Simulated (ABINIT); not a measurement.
A run of ABINIT 10.8.3 (patched build):

The input run.abi:

```
# Pseudopotentials
pp_dirpath "./"
pseudos "Te.upf, Nb.upf"

# Structure
acell 3*1.0 Angstrom
rprim
     3.8171424516     0.0000000000     0.0000000000
    -1.9085712258     3.3057423329     0.0000000000
     0.0000000000     0.0000000000     7.3340182328
ntypat 2
znucl 52 41
natom 3
typat 1 1 2
xcart
    -0.0000000002     2.2038282220     1.8655378630
     1.9085712260     1.1019141109     5.4684803698
     0.0000000000     0.0000000000     0.0000000000 Angstrom
chkprim 0
chksymtnons 0
tolsym 1.0e-6

# Plane-wave basis
ecut 35.0

# k points
kptopt 1
ngkpt 6 6 3
nshiftk 1
shiftk 0.0 0.0 0.0

# Exchange and correlation
ixc 7

# Bands and occupations
nband 27
occopt 3
tsmear 0.05 eV

# SCF cycle
nstep 100
tolvrs 1.0e-10

# Output
iomode 3
prtwf 0
prtden 0
prteig 0
prtebands 0
prtvol 2
```

Potentials or basis: PseudoDojo NC SR LDA v0.4.1 standard.

Command:

```bash
$ abinit run.abi > log 2>&1
```

Hardware: 1 thread of Arm Neoverse V2, on a shared host.

Problem. Estimate the wall time of this run.

Solution. Wall time 100 s on 1 thread of Arm Neoverse V2, on a shared host, peak memory 0.12 GiB. Counts: scf iterations 13, mpi ranks 1, k points 17, bands 27, plane waves 6211.
